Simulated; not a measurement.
# TaS2 (P6_3/mmc): a series of runs, part 2 of 2

The steps go on from the part before.

## 4. Single point, PBE

Contents of input.yaml:

```yaml
crystal:
  lattice:
    - [3.3385202152, 0.0, 0.0]
    - [-1.6692601076, 2.8912433174, 0.0]
    - [0.0, 0.0, 12.55107349]
  atoms:
    - { symbol: Ta, position: [0.0, 0.0, 0.75] }
    - { symbol: Ta, position: [0.0, 0.0, 0.25] }
    - { symbol: S, position: [0.3333333333, 0.6666666667, 0.37346722] }
    - { symbol: S, position: [0.6666666667, 0.3333333333, 0.87346722] }
    - { symbol: S, position: [0.6666666667, 0.3333333333, 0.62653278] }
    - { symbol: S, position: [0.3333333333, 0.6666666667, 0.12653278] }
hamiltonian:
  xc: pbe
  pseudopotentials: { kind: paw }
kpoints:
  mp_grid: { grid: [9, 9, 3] }
scf:
  occupations: { method: fermi_dirac, width: 0.05 }
basis:
  ecutwfc: "250 eV"
output:
  forces: true
  stress: true
  eigenvalues: true
```

Potentials or basis: built-in PAW.

Started as:

```console
$ dft run input.yaml --threads 2 --pin off --max-ram 5120MiB --backend cpu --events-out ev --progress --plain --runs-dir out
```

The program printed:

```text
Warning: basis.ecutwfc = 250 eV is below the records' recommended 420 eV, and the density's cutoff is lower with it unless basis.ecutrho_ratio is high enough to keep the records' density cutoff: compare with a run at a higher cutoff
Warning: RAYON_NUM_THREADS=2 ignored (pool sized by the plan → 2); use --threads N
Engine: dft, aarch64-unknown-linux-gnu
Pseudopotentials: kind: paw
Pseudopotential: Ta, paw, valence charge 13, recommended cutoff 420 eV (normal), Ta.paw
Pseudopotential: S, paw, valence charge 6, recommended cutoff 420 eV (normal), S.paw
Functional definition: PBE
  parameter kappa = 0.804
  parameter beta = 0.06672455060314922
  exchange = pbe_x(kappa = kappa, mu = beta*pi^2/3)
  correlation = pbe_c(beta = beta)
Crystal: 6 atoms, lattice volume = 121.149 Å³
Basis set: ecut = 250 eV, 1119 PW (Γ), exchange–correlation on 36×36×144 points (8 copies of the dense FFT grid, shifted against one another)
Bands: 31, of which v1, the nominal top of the filled ones, is band 25 counted from 1 (24 counted from 0)
Symmetry: 24 space group operations
Space group: P63/mmc (ITA 194), of the structure as read, at distance tolerance 4.9e-5 Å
k-points: 24 of 243
Non-local potential: Ta, projectors of the file, l = 0: 3, l = 1: 2, l = 2: 2, l = 3: 1
Non-local potential: S, projectors of the file, l = 0: 2, l = 1: 2, l = 2: 2
PAW form: soft (Blöchl's): semilocal exchange-correlation on the pseudo side does not see the compensation charge
PAW one-centre angular grid: Ta, 590 points (default); XC on 64 Gauss nodes
PAW one-centre angular grid: S, 110 points (default); XC on 64 Gauss nodes
Initial density: superposition of atomic densities (neutral atoms: chi_scale 0, normalization atom), corrected by the library's trained network
Initial wavefunctions: pseudopotential atomic-orbital guess
Functional: x = pbe(κ = 0.804, μ = 0.2195149727645171), c = pbe(β = 0.06672455060314922)
SCF iter   1: F=—  HF=-23478.547267 eV  |F-HF|=—  |Δ(HF+E_count)|=         —  Δρ=5.42e-3  dr2=1.18e-2  ethr=1.77e-3  ⟨swp⟩=6.0  Hψ=3310  notcnv=0  defer=3
preconditioner: auto → LDOS  [metal: Δε(μ)=0.102 eV  Ē_g=8.207 eV  σ=0.050 eV  W_gap=0.45  n_scr=26 (ndim 8)  ℏωp=19.7 eV  f_vac=0.020  D(μ)=4.46/eV (n_scr^D=40)  β→1.0]
SCF iter   2: F=—  HF=-23478.556216 eV  |F-HF|=—  |Δ(HF+E_count)|=   8.95e-3  Δρ=1.15e-3  dr2=1.34e-3  ethr=2.36e-5  ⟨swp⟩=2.0  Hψ=1657  notcnv=0  defer=23
SCF iter   3: F=—  HF=-23478.556033 eV  |F-HF|=—  |Δ(HF+E_count)|=   1.83e-4  Δρ=3.69e-4  dr2=1.99e-4  ethr=2.67e-6  ⟨swp⟩=2.0  Hψ=1322  notcnv=0  defer=23
SCF iter   4: F=—  HF=-23478.555998 eV  |F-HF|=—  |Δ(HF+E_count)|=   3.53e-5  Δρ=1.00e-4  dr2=1.66e-5  ethr=3.99e-7  ⟨swp⟩=2.0  Hψ=1127  notcnv=0  defer=23
SCF iter   5: F=—  HF=-23478.556099 eV  |F-HF|=—  |Δ(HF+E_count)|=   1.01e-4  Δρ=3.58e-5  dr2=9.13e-7  ethr=3.31e-8  ⟨swp⟩=2.0  Hψ=1017  notcnv=0  defer=23
SCF iter   6: F=—  HF=-23478.556100 eV  |F-HF|=—  |Δ(HF+E_count)|=   9.42e-7  Δρ=9.99e-6  dr2=1.61e-7  ethr=2.00e-10  ⟨swp⟩=8.9  Hψ=3143  notcnv=0
SCF iter   7: F=-23478.556100 eV  HF=-23478.556100 eV  |F-HF|=1.76e-9  |Δ(HF+E_count)|=   2.83e-8  Δρ=2.06e-6  dr2=6.63e-9  ethr=2.00e-10  ⟨swp⟩=4.0  Hψ=2289  notcnv=0
SCF 1 converged in 7 iterations: F = -23478.556100 eV  dr2 = 6.63e-9
SCF converged after 7 iterations
Free energy (F): -23478.556100 eV
Harris-Foulkes:  -23478.556100 eV  (|F-HF|=1.76e-9)
Internal energy: -23478.519004 eV  (E = F + TS)
E sigma→0 (E₀):  -23478.537552 eV
Entropy (-TS):   -0.037096 eV (-6.183 meV/atom)
Fermi energy:    8.980316 eV
--- Per-component energies (eV) ---
  E_band       = -413.627225
  E_kinetic    = 1158.521277
  E_local      = -3106.971331  (includes V_loc(G=0)·N_el)
  E_nonlocal   = 142.850198
  E_hartree    = 1198.452505
  E_xc         = -825.906283
  E_vxc        = -758.700047  (∫ρ·V_xc dr)
  E_paw        = -19194.562139  (= ΣΔE_a)
  E_vpaw       = -246.237466  (= ΣTr[D̂ρ^β])
  E_aug_tail   = 0.002438  (compensation charges beyond the density's cutoff)
  E_ewald      = -2850.905669
  E_smearing   = -0.037096  (= −TS)
  E_closure    = 0.000000  (closes the sum)
  Σ components = -23478.556100   (vs F -23478.556100, Δ=0.00e0)
--- Forces (eV/Å), atoms counted from 1 ---
  atom   1  Ta     0.00000000    -0.00000000     0.00000000
  atom   2  Ta    -0.00000000     0.00000000     0.00000000
  atom   3  S     -0.00000000     0.00000000     0.23870971
  atom   4  S      0.00000000    -0.00000000     0.23870971
  atom   5  S      0.00000000    -0.00000000    -0.23870971
  atom   6  S     -0.00000000     0.00000000    -0.23870971
  max |Σ_I F_I| component: 5.55e-17 eV/Å
--- Stress (GPa, compression-positive) ---
        1.151235       0.000000       0.000000
       -0.000000       1.151235       0.000000
        0.000000       0.000000       3.016080
  P = ⅓ Tr σ = 1.7728 GPa (17.728 kbar)
--- Band table (eV; the first three rows and the last of 24) ---
  k-point 0: bands = ["-59.0765", "-59.0764", "-25.5624", "-25.5552", "-25.4477", "-25.4477", "-25.4456", "-25.4456", "-5.1656", "-4.9987", "-3.6426", "-3.3219", "2.9614", "3.8354", "6.4520", "6.4520", "6.4765", "6.4765", "6.6501", "7.5991", "7.5991", "7.6178", "7.6178", "8.5264", "9.7156", "10.6002", "12.1748", "12.1748", "12.2952", "12.2952", "12.3182"]
  k-point 1: bands = ["-59.0765", "-59.0764", "-25.5616", "-25.5510", "-25.4474", "-25.4474", "-25.4436", "-25.4436", "-5.1270", "-5.0424", "-3.5595", "-3.3981", "3.1436", "3.5690", "6.4603", "6.4603", "6.4717", "6.4717", "7.0764", "7.6050", "7.6050", "7.6126", "7.6126", "7.9466", "10.0950", "10.4740", "12.1943", "12.1943", "12.2335", "12.2335", "12.3648"]
  k-point 2: bands = ["-59.0749", "-59.0748", "-25.5540", "-25.5484", "-25.4795", "-25.4791", "-25.4549", "-25.4516", "-4.9935", "-4.8252", "-3.5820", "-3.2827", "3.1693", "4.0381", "5.9549", "5.9905", "6.3183", "6.6026", "6.6340", "7.0905", "7.3208", "7.3692", "7.6369", "8.5854", "9.6219", "10.1606", "11.9984", "12.1694", "12.1812", "12.2756", "12.3138"]
  k-point 23: bands = ["-59.0614", "-59.0614", "-25.6694", "-25.6694", "-25.6332", "-25.6332", "-25.4968", "-25.4933", "-3.1368", "-3.1368", "-2.8974", "-2.8974", "3.9757", "3.9757", "4.2161", "4.3140", "5.0145", "5.0145", "5.4956", "5.4956", "6.1592", "6.3471", "7.2128", "7.2128", "9.6675", "9.6675", "11.2870", "11.2975", "13.1216", "13.1216", "13.9617"]
```

Run time: 1.4 s. Hardware: 2 threads of Arm Neoverse V1, shared host; peak memory 0.35 GiB.

Results:

```yaml
Free_energy: -23478.5561 eV
Pressure: 1.8 GPa
Largest_force: 0.239 eV/Å
Band_gap_on_the_k_mesh: none (metal or under the smearing width)
```

Forces in eV/Å, atoms in the order of the input:
```
Ta   0.000  0.000  0.000
Ta   0.000  0.000  0.000
S    0.000  0.000  0.239
S    0.000  0.000  0.239
S    0.000  0.000 -0.239
S    0.000  0.000 -0.239
```

Caveat: the pressure holds a Pulay correction of +5.1 GPa for the finite cutoff; this functional lacks dispersion, which binds the layers, so the pressure and a relaxed spacing across them are unreliable; the cutoff lies under the one recommended for these potentials.

## 5. The runs side by side

| task | level | cell | cutoff (eV) | pressure (GPa) | relaxed volume (Å³/atom) |
| --- | --- | --- | --- | --- | --- |
| relaxation of cell and atoms | PBE+D3(BJ) | relaxed | 420 | 0.0 | 18.44 |
| relaxation of cell and atoms | RPBE+D3(BJ) | relaxed | 420 | 0.0 | 14.90 |
| single point | PBE | as given | 250 | 1.8 | - |

Alike in all rows: potentials or basis built-in PAW; no spin polarisation; k mesh 9 × 9 × 3; smearing fermi-dirac 0.05 eV.

Caveats: the plane-wave basis is chosen anew once the cell has moved, so the energies of steps on either side of that aren't comparable (some runs); the volume moved by over 15 % (some runs); the PAW data sets come from PBE, with cores solved anew for the run's functional, which leaves a small shift of forces and pressure (some runs); the pressure holds a Pulay correction of +5.1 GPa for the finite cutoff (some runs); this functional lacks dispersion, which binds the layers, so the pressure and a relaxed spacing across them are unreliable (some runs); the cutoff lies under the one recommended for these potentials (some runs).

Absolute energies hang on the potentials; compare differences alone.
